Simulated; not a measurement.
# CoGe (P2_13): further runs

Runs on CoGe. Level: PBEsol. Tasks: single point.

All numbers are computed with an electronic-structure code; they aren't measurements. Logs are shortened: lines on timing, memory, paths and dates and some standing lists are left out, and cuts for length are marked.

### Step 1. Starting point

The structure is cubic, space group P2_13 (No. 198). The conventional cell has a = 4.579 Å, b = 4.579 Å, c = 4.579 Å, α = 90.00°, β = 90.00°, γ = 90.00°. Around Ge (site symmetry 3) lie 7 Co at 2.36 to 2.57 Å. Around Co (site symmetry 3) lie 7 Ge at 2.36 to 2.57 Å.

The cell is a database's computed one.

### Step 2. Single point, PBEsol

input.yaml

```yaml
crystal:
  lattice:
    - [4.57947466, 0.0, 0.0]
    - [0.0, 4.57947466, 0.0]
    - [0.0, 0.0, 4.57947466]
  atoms:
    - { symbol: Ge, position: [0.16019179, 0.33980821, 0.66019179] }
    - { symbol: Ge, position: [0.33980821, 0.66019179, 0.16019179] }
    - { symbol: Ge, position: [0.66019179, 0.16019179, 0.33980821] }
    - { symbol: Ge, position: [0.83980821, 0.83980821, 0.83980821] }
    - { symbol: Co, position: [0.86316938, 0.63683062, 0.36316938] }
    - { symbol: Co, position: [0.63683062, 0.36316938, 0.86316938] }
    - { symbol: Co, position: [0.36316938, 0.86316938, 0.63683062] }
    - { symbol: Co, position: [0.13683062, 0.13683062, 0.13683062] }
hamiltonian:
  xc: pbesol
  pseudopotentials: { kind: paw }
kpoints:
  mp_grid: { grid: [6, 6, 6] }
scf:
  occupations: { method: fermi_dirac, width: 0.05 }
output:
  forces: true
  stress: true
  eigenvalues: true
```

Potentials or basis: built-in PAW.

Run with:

```bash
> dft run input.yaml --threads 4 --pin off --max-ram 11264MiB --backend cpu --events-out ev --progress --plain --runs-dir out
```

The program printed:

```text
Warning: RAYON_NUM_THREADS=4 ignored (pool sized by the plan → 4); use --threads N
Engine: dft, aarch64-unknown-linux-gnu
Pseudopotentials: kind: paw
Pseudopotential: Ge, paw, valence charge 14, recommended cutoff 420 eV (normal), Ge.paw
Pseudopotential: Co, paw, valence charge 17, recommended cutoff 420 eV (normal), Co.paw
Functional definition: PBEsol
  exchange = pbesol_x
  correlation = pbesol_c
Crystal: 8 atoms, lattice volume = 96.039 Å³
Basis set: ecut = 420 eV, 1863 PW (Γ), exchange–correlation on 64×64×64 points (8 copies of the dense FFT grid, shifted against one another)
Bands: 75, of which v1, the nominal top of the filled ones, is band 62 counted from 1 (61 counted from 0)
Symmetry: 12 space group operations
Space group: P213 (ITA 198), of the structure as read, at distance tolerance 4.6e-5 Å
k-points: 24 of 216 (time reversal used)
Non-local potential: Ge, projectors of the file, l = 0: 2, l = 1: 2, l = 2: 3, l = 3: 1
Non-local potential: Co, projectors of the file, l = 0: 3, l = 1: 2, l = 2: 3, l = 3: 1
PAW form: soft (Blöchl's): semilocal exchange-correlation on the pseudo side does not see the compensation charge
PAW frozen core: Ge, regenerated for the run's functional, and the local potential with it (the file was generated under x = pbe(κ = 0.804, μ = 0.2195149727645171), c = pbe(β = 0.06672455060314922))
PAW frozen core: Co, regenerated for the run's functional, and the local potential with it (the file was generated under x = pbe(κ = 0.804, μ = 0.2195149727645171), c = pbe(β = 0.06672455060314922))
PAW one-centre angular grid: Ge, 590 points (default); XC on 64 Gauss nodes
PAW one-centre angular grid: Co, 590 points (default); XC on 64 Gauss nodes
Initial density: superposition of atomic densities (neutral atoms: chi_scale 0, normalization atom), corrected by the library's trained network
Initial wavefunctions: pseudopotential atomic-orbital guess
Functional: x = pbesol(κ = 0.804, μ = 0.12345679012345678), c = pbesol(β = 0.046)
SCF iter   1: F=—  HF=-37388.376708 eV  |F-HF|=—  |Δ(HF+E_count)|=         —  Δρ=2.23e-2  dr2=2.61e-1  ethr=1.77e-3  ⟨swp⟩=5.6  Hψ=5936  notcnv=0  defer=31
preconditioner: auto → Kerker (q_TF=auto, 2.847 Å⁻¹)  [metal: Δε(μ)=0.067 eV  Ē_g=16.715 eV  σ=0.050 eV  W_gap=0.32  n_scr=32 (ndim 8)  ℏωp=36.3 eV  f_vac=0.000  D(μ)=1.94/eV (n_scr^D=6)]
SCF iter   2: F=—  HF=-37388.341276 eV  |F-HF|=—  |Δ(HF+E_count)|=   3.54e-2  Δρ=7.13e-3  dr2=3.06e-2  ethr=2.10e-4  ⟨swp⟩=2.0  Hψ=2310  notcnv=0  defer=83
SCF iter   3: F=—  HF=-37388.337493 eV  |F-HF|=—  |Δ(HF+E_count)|=   3.78e-3  Δρ=1.37e-3  dr2=1.31e-3  ethr=2.46e-5  ⟨swp⟩=1.7  Hψ=1783  notcnv=0  defer=83
SCF iter   4: F=—  HF=-37388.337275 eV  |F-HF|=—  |Δ(HF+E_count)|=   2.18e-4  Δρ=3.84e-4  dr2=1.07e-4  ethr=1.06e-6  ⟨swp⟩=2.0  Hψ=2801  notcnv=0  defer=83
SCF iter   5: F=—  HF=-37388.337283 eV  |F-HF|=—  |Δ(HF+E_count)|=   8.45e-6  Δρ=2.20e-4  dr2=1.41e-5  ethr=8.59e-8  ⟨swp⟩=2.0  Hψ=2826  notcnv=0  defer=83
SCF iter   6: F=—  HF=-37388.337419 eV  |F-HF|=—  |Δ(HF+E_count)|=   1.36e-4  Δρ=5.26e-5  dr2=1.47e-6  ethr=1.14e-8  ⟨swp⟩=2.0  Hψ=3210  notcnv=0  defer=83
SCF iter   7: F=—  HF=-37388.337419 eV  |F-HF|=—  |Δ(HF+E_count)|=   2.49e-7  Δρ=1.41e-5  dr2=1.52e-7  ethr=1.19e-9  ⟨swp⟩=2.0  Hψ=2688  notcnv=0  defer=83
SCF iter   8: F=-37388.337419 eV  HF=-37388.337419 eV  |F-HF|=1.36e-8  |Δ(HF+E_count)|=   1.92e-8  Δρ=4.20e-6  dr2=1.59e-8  ethr=8.06e-11  ⟨swp⟩=8.5  Hψ=6411  notcnv=0
SCF 1 converged in 8 iterations: F = -37388.337419 eV  dr2 = 1.59e-8
SCF converged after 8 iterations
Free energy (F): -37388.337419 eV
Harris-Foulkes:  -37388.337419 eV  (|F-HF|=1.36e-8)
Internal energy: -37388.317953 eV  (E = F + TS)
E sigma→0 (E₀):  -37388.327686 eV
Entropy (-TS):   -0.019466 eV (-2.433 meV/atom)
Fermi energy:    17.701056 eV
--- Per-component energies (eV) ---
  E_band       = -1128.331851
  E_kinetic    = 2282.672649
  E_local      = -19312.749433  (includes V_loc(G=0)·N_el)
  E_nonlocal   = 3528.529505
  E_hartree    = 8346.967988
  E_xc         = -938.378396
  E_vxc        = -1087.220460  (∫ρ·V_xc dr)
  E_paw        = -13865.161369  (= ΣΔE_a)
  E_vpaw       = -3233.501215  (= ΣTr[D̂ρ^β])
  E_aug_tail   = 0.001097  (compensation charges beyond the density's cutoff)
  E_ewald      = -17434.625417
  E_core_change = 4.425422  (= ΣΔE_core)
  E_smearing   = -0.019466  (= −TS)
  E_closure    = -0.000000  (closes the sum)
  Σ components = -37388.337419   (vs F -37388.337419, Δ=0.00e0)
--- Forces (eV/Å), atoms counted from 1 ---
  atom   1  Ge     0.00270739    -0.00270739     0.00270739
  atom   2  Ge    -0.00270739     0.00270739     0.00270739
  atom   3  Ge     0.00270739     0.00270739    -0.00270739
  atom   4  Ge    -0.00270739    -0.00270739    -0.00270739
  atom   5  Co    -0.01852194     0.01852194    -0.01852194
  atom   6  Co     0.01852194    -0.01852194    -0.01852194
  atom   7  Co    -0.01852194    -0.01852194     0.01852194
  atom   8  Co     0.01852194     0.01852194     0.01852194
  max |Σ_I F_I| component: 1.14e-16 eV/Å
--- Stress (GPa, compression-positive) ---
       -1.239952      -0.000000       0.000000
       -0.000000      -1.239952       0.000000
        0.000000       0.000000      -1.239952
  P = ⅓ Tr σ = -1.2400 GPa (-12.400 kbar)
--- Band table (eV; the first three rows and the last of 24) ---
  k-point 0: bands = ["-76.6951", "-76.6874", "-76.6874", "-76.6874", "-40.2116", "-40.2116", "-40.2116", "-40.1819", "-40.1536", "-40.1536", "-40.1536", "-40.1268", "-40.1268", "-40.1158", "-40.1158", "-40.1158", "-7.1339", "-7.1339", "-7.1339", "-7.0907", "-7.0907", "-7.0907", "-7.0673", "-7.0673", "-7.0673", "-7.0389", "-7.0385", "-7.0385", "-7.0096", "-7.0096", "-7.0096", "-6.9941", "-6.9941", "-6.9782", "-6.9782", "-6.9782", "3.7338", "8.9717", "8.9717", "8.9717", "12.3981", "12.3981", "12.3981", "14.2073", "14.2073", "14.2073", "14.6343", "14.8784", "14.8784", "15.1575", "15.1575", "15.1575", "15.6752", "15.6752", "15.6752", "16.9185", "16.9185", "16.9185", "16.9931", "16.9931", "17.6184", "17.6184", "17.6184", "19.5614", "19.5614", "19.5614", "20.5227", "20.5227", "21.1905", "21.1905", "21.1905", "22.4843", "23.9471", "23.9471", "23.9471"]
  k-point 1: bands = ["-76.6947", "-76.6887", "-76.6873", "-76.6866", "-40.2150", "-40.2123", "-40.2064", "-40.1834", "-40.1590", "-40.1554", "-40.1462", "-40.1263", "-40.1249", "-40.1174", "-40.1173", "-40.1151", "-7.1359", "-7.1323", "-7.1322", "-7.0940", "-7.0876", "-7.0856", "-7.0721", "-7.0708", "-7.0565", "-7.0464", "-7.0400", "-7.0310", "-7.0191", "-7.0147", "-7.0057", "-7.0003", "-6.9944", "-6.9871", "-6.9707", "-6.9674", "3.9293", "7.8996", "9.1027", "9.6951", "11.8442", "12.5214", "13.2075", "13.4015", "13.7745", "14.5415", "14.8981", "14.9218", "15.0664", "15.1383", "15.2103", "15.2147", "15.5804", "15.6192", "15.8739", "16.7275", "16.7822", "16.9481", "17.0002", "17.1131", "17.4440", "17.5571", "18.0447", "18.9829", "19.2507", "19.6774", "19.7414", "20.7687", "21.4291", "21.4612", "21.6525", "23.1140", "23.2886", "24.7212", "25.0674"]
  k-point 2: bands = ["-76.6936", "-76.6903", "-76.6870", "-76.6864", "-40.2162", "-40.2139", "-40.2000", "-40.1874", "-40.1616", "-40.1588", "-40.1379", "-40.1258", "-40.1212", "-40.1208", "-40.1194", "-40.1157", "-7.1350", "-7.1296", "-7.1278", "-7.1059", "-7.0861", "-7.0773", "-7.0748", "-7.0618", "-7.0577", "-7.0453", "-7.0435", "-7.0279", "-7.0266", "-7.0172", "-7.0093", "-7.0059", "-6.9992", "-6.9948", "-6.9605", "-6.9585", "4.5065", "6.6211", "9.4667", "10.0930", "11.7781", "12.7207", "12.7608", "13.0427", "14.0200", "14.2748", "14.8701", "15.0076", "15.1715", "15.2301", "15.2744", "15.3614", "15.4443", "15.8521", "15.9136", "16.4122", "16.7324", "16.8520", "17.0356", "17.1057", "17.3426", "17.3990", "18.5696", "18.7022", "18.8815", "19.0235", "20.0375", "21.1933", "21.7914", "21.8208", "22.5290", "22.9015", "22.9659", "24.0635", "24.5874"]
  k-point 23: bands = ["-76.6893", "-76.6893", "-76.6893", "-76.6893", "-40.2062", "-40.2062", "-40.2062", "-40.2062", "-40.1485", "-40.1485", "-40.1485", "-40.1485", "-40.1151", "-40.1151", "-40.1151", "-40.1151", "-7.1040", "-7.1040", "-7.1040", "-7.1040", "-7.1038", "-7.1038", "-7.1038", "-7.1038", "-7.0323", "-7.0323", "-7.0323", "-7.0323", "-7.0152", "-7.0152", "-7.0152", "-7.0152", "-6.9825", "-6.9825", "-6.9825", "-6.9825", "7.6932", "7.6932", "7.6932", "7.6932", "10.9273", "10.9273", "10.9273", "10.9273", "15.0964", "15.0964", "15.0964", "15.0964", "15.1052", "15.1052", "15.1052", "15.1052", "16.5235", "16.5235", "16.5235", "16.5235", "16.6704", "16.6704", "16.6704", "16.6704", "17.4559", "17.4559", "17.4559", "17.4559", "22.2761", "22.2761", "22.2761", "22.2761", "23.2614", "23.2614", "23.2614", "23.2614", "26.0712", "26.0712", "26.0712"]
```

It took 4.6 s on 4 threads of Arm Neoverse V2, shared host; peak memory 0.48 GiB.

Results:

```yaml
Free_energy: -37388.3374 eV
Pressure: -1.2 GPa
Largest_force: 0.032 eV/Å
Band_gap_on_the_k_mesh: none (metal or under the smearing width)
```

Forces in eV/Å, atoms in the order of the input:
```
Ge   0.003 -0.003  0.003
Ge  -0.003  0.003  0.003
Ge   0.003  0.003 -0.003
Ge  -0.003 -0.003 -0.003
Co  -0.019  0.019 -0.019
Co   0.019 -0.019 -0.019
Co  -0.019 -0.019  0.019
Co   0.019  0.019  0.019
```

Levels at points of the mesh, in eV from the Fermi level:
| k point | band 58 | band 59 | band 60 | band 61 | band 62 | band 63 | band 64 | band 65 | band 66 | band 67 |
| --- | --- | --- | --- | --- | --- | --- | --- | --- | --- | --- |
| (0.00, 0.00, 0.00) | -0.78 | -0.71 | -0.71 | -0.08 | -0.08 | -0.08 | 1.86 | 1.86 | 1.86 | 2.82 |
| (0.00, 0.00, -0.50) | -0.93 | -0.60 | -0.60 | -0.43 | -0.43 | 0.94 | 0.94 | 1.00 | 1.00 | 3.76 |
| (0.00, -0.50, -0.50) | -1.37 | -0.90 | -0.90 | -0.03 | -0.03 | 0.35 | 0.35 | 1.50 | 1.50 | 2.18 |
| (-0.50, -0.50, -0.50) | -1.03 | -1.03 | -1.03 | -0.25 | -0.25 | -0.25 | -0.25 | 4.58 | 4.58 | 4.58 |

Caveat: the PAW data sets come from PBE, with cores solved anew for the run's functional, which leaves a small shift of forces and pressure. Spin polarisation is off, so any magnetic state and its effect on volume and gap are missing.

### Step 3. Single point, PBEsol, collinear spin, ferromagnetic start

input.yaml

```yaml
crystal:
  lattice:
    - [4.57947466, 0.0, 0.0]
    - [0.0, 4.57947466, 0.0]
    - [0.0, 0.0, 4.57947466]
  atoms:
    - { symbol: Ge, position: [0.16019179, 0.33980821, 0.66019179] }
    - { symbol: Ge, position: [0.33980821, 0.66019179, 0.16019179] }
    - { symbol: Ge, position: [0.66019179, 0.16019179, 0.33980821] }
    - { symbol: Ge, position: [0.83980821, 0.83980821, 0.83980821] }
    - { symbol: Co, position: [0.86316938, 0.63683062, 0.36316938], spin: 2.0 }
    - { symbol: Co, position: [0.63683062, 0.36316938, 0.86316938], spin: 2.0 }
    - { symbol: Co, position: [0.36316938, 0.86316938, 0.63683062], spin: 2.0 }
    - { symbol: Co, position: [0.13683062, 0.13683062, 0.13683062], spin: 2.0 }
hamiltonian:
  xc: pbesol
  pseudopotentials: { kind: paw }
magnetization:
  spin_polarized: true
kpoints:
  mp_grid: { grid: [6, 6, 6] }
scf:
  occupations: { method: fermi_dirac, width: 0.05 }
output:
  forces: true
  stress: true
  eigenvalues: true
```

Potentials or basis: built-in PAW.

Run with:

```bash
> dft run input.yaml --threads 4 --pin off --max-ram 11264MiB --backend cpu --events-out ev --progress --plain --runs-dir out
```

It took 17 s on 4 threads of Arm Neoverse V2, shared host; peak memory 0.61 GiB.

The run converged. Its results:

```
Free energy            : -37388.3374 eV
Pressure               : -1.2 GPa
Largest force          : 0.032 eV/Å
Band gap on the k mesh : none (metal or under the smearing width)
Net moment             : 0.00 μB per cell
Absolute moment        : 0.00 μB per cell
```

Forces in eV/Å, atoms in the order of the input:
```
Ge   0.003 -0.003  0.003
Ge  -0.003  0.003  0.003
Ge   0.003  0.003 -0.003
Ge  -0.003 -0.003 -0.003
Co  -0.019  0.019 -0.019
Co   0.019 -0.019 -0.019
Co  -0.019 -0.019  0.019
Co   0.019  0.019  0.019
```

Levels at points of the mesh, in eV from the Fermi level:
Spin up:
```
              k point  band 58  band 59  band 60  band 61  band 62  band 63  band 64  band 65  band 66  band 67
   (0.00, 0.00, 0.00)    -0.78    -0.71    -0.71    -0.08    -0.08    -0.08     1.86     1.86     1.86     2.82
  (0.00, 0.00, -0.50)    -0.93    -0.60    -0.60    -0.43    -0.43     0.94     0.94     1.00     1.00     3.76
 (0.00, -0.50, -0.50)    -1.37    -0.90    -0.90    -0.03    -0.03     0.35     0.35     1.50     1.50     2.18
(-0.50, -0.50, -0.50)    -1.03    -1.03    -1.03    -0.25    -0.25    -0.25    -0.25     4.58     4.58     4.58
```
Spin down:
| k point | band 59 | band 60 | band 61 | band 62 | band 63 | band 64 | band 65 | band 66 |
| --- | --- | --- | --- | --- | --- | --- | --- | --- |
| (0.00, 0.00, 0.00) | -0.71 | -0.71 | -0.08 | -0.08 | -0.08 | 1.86 | 1.86 | 1.86 |
| (0.00, 0.00, -0.50) | -0.60 | -0.60 | -0.43 | -0.43 | 0.94 | 0.94 | 1.00 | 1.00 |
| (0.00, -0.50, -0.50) | -0.90 | -0.90 | -0.03 | -0.03 | 0.35 | 0.35 | 1.50 | 1.50 |
| (-0.50, -0.50, -0.50) | -1.03 | -1.03 | -0.25 | -0.25 | -0.25 | -0.25 | 4.58 | 4.58 |

Caveat: the starting moments collapsed, and a magnetic state may lie lower; the PAW data sets come from PBE, with cores solved anew for the run's functional, which leaves a small shift of forces and pressure; the starting moments weren't kept.

[end of part 1 of 2]
